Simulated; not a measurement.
How the functional moves the response of SnP (I4mm) (PBEsol, LDA)

```yaml
crystal:
  lattice:
    - [-1.91081, 1.91081, 2.96694]
    - [1.91081, -1.91081, 2.96694]
    - [1.91081, 1.91081, -2.96694]
  atoms:
    - { symbol: Sn, position: [0.99403, 0.99403, 0.00000] }
    - { symbol: P, position: [0.43397, 0.43397, 0.00000] }
```

This cell (21.67 Å³ an atom) was relaxed by PAW under PBEsol, and each functional gets its own cell relaxed so. Quantity: elastic moduli (Hill averages, relaxed ions; θ_D from sound speeds over directions).

Runs: (1) PBEsol, PAW on the program's default frozen-core files (fitted under PBE), scalar-relativistic; k mesh 18×18×18, strains of ±0.005, Fermi-Dirac smearing of 0.080 eV, cutoff 420 eV. (2) LDA, PAW on the program's default frozen-core files (fitted under PBE), scalar-relativistic; k mesh 16×16×16, strains of ±0.003, Fermi-Dirac smearing of 0.100 eV, cutoff 420 eV.

Under PBEsol: B = 67.5 GPa, G = 41.9 GPa, C11 = 169 GPa, C33 = 75.7 GPa, C44 = 27.3 GPa, ν = 0.243, θ_D = 308 K.

**Question.** Which way does LDA move the volume, and by how much?

**Answer.** a = 3.798, c = 5.889 Å, 21.24 Å³ an atom: 2.0 % smaller.

**Question.** What does LDA give for these quantities?

**Answer.** 

| quantity | PBEsol | LDA | change |
| --- | --- | --- | --- |
| B | 67.5 GPa | 70.1 GPa | +4 % |
| G | 41.9 GPa | 41.3 GPa | -1 % |
| C11 | 169 GPa | 170 GPa | under 1 % |
| C33 | 75.7 GPa | 76.0 GPa | under 1 % |
| C44 | 27.3 GPa | 27.0 GPa | -1 % |
| ν | 0.243 | 0.254 | +5 % |
| θ_D | 308 K | 305 K | -1 % |

Limits of these numbers: frozen-core PAW files fitted under PBE, their cores solved anew for the functional of the run; responses of metals move with mesh and smearing; elastic stability says nothing of phonons or of other phases; the softest shear constant rests on one k mesh, and a soft shear can herald a distortion on cooling (LDA).

Wall time of the runs with 2 atoms in the input: LDA elastic-constant run, 18 min on one thread of Arm Neoverse V1; PBEsol elastic-constant run, 69 min on one thread of AMD EPYC 7R43 (Zen 3). Launch command of the longer: `dft run input.yaml --threads 1 --pin off --max-ram 2048MiB --backend cpu --events-out ev --progress --plain --runs-dir out`. This isn't a like-for-like benchmark. The hosts were shared, so the times are rough. The program was a development build.
